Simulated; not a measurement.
# C (Fd-3m)

The calculation used DFT PBE, scalar-relativistic, plane waves, PAW.

Plane waves to 420 eV, a k mesh through Γ of 12×12×12 on the computed 2-atom cell and Gaussian smearing (0.02 eV); no spin polarisation.

The structure is relaxed at this level of theory with its symmetry kept.

```xyz
2
Lattice="0.0000 1.7857 1.7857 1.7857 0.0000 1.7857 1.7857 1.7857 0.0000" Properties=species:S:1:pos:R:3 pbc="T T T"
C     0.0000    0.0000    0.0000
C     0.8929    0.8929    0.8929
```

Task: Formation energy from the elements' standard states (uncorrected)?

Result: +0.136 eV/atom.

Task: Kohn–Sham band gap?

Result: 4.13 eV, indirect from Γ to (0.000, 0.363, 0.363).

Task: Löwdin character of the top 1 eV of the valence band?

Result: C 2p 98 %.

Task: Löwdin character of the lowest 1 eV of the conduction band?

Result: C 2p 53 %, C 2s 38 %, unprojected 9 %.

Task: Electron masses at the edge by Cartesian direction of the standard setting (m_e; degenerate bands sorted by energy; no spin-orbit coupling)?

Result: x: 1.6; y: 0.29; z: 0.29.

Task: Hole masses at the edge by Cartesian direction of the standard setting (m_e; degenerate bands sorted by energy; no spin-orbit coupling)?

Result: x: 0.51, 0.30, 0.30; y: 0.51, 0.30, 0.30; z: 0.51, 0.30, 0.30.

Task: Bulk modulus?

Result: 432 GPa.

Task: Its pressure derivative?

Result: 3.7.

Time and hardware: 12 of the runs behind this (inputs of 2 to 4 atoms) needed 0.49 to 18 s of wall time each (median 0.6 s), on 1 to 4 threads of AMD EPYC 7R43 (Zen 3) or Arm Neoverse V2 (where recorded). Of these: PBE single point (8 runs), 0.49 to 18 s each on one thread; PBE cell relaxation, 2.2 s on 4 threads. Each time covers all that its run computed. Some hosts were shared with other jobs. The program was a development build.
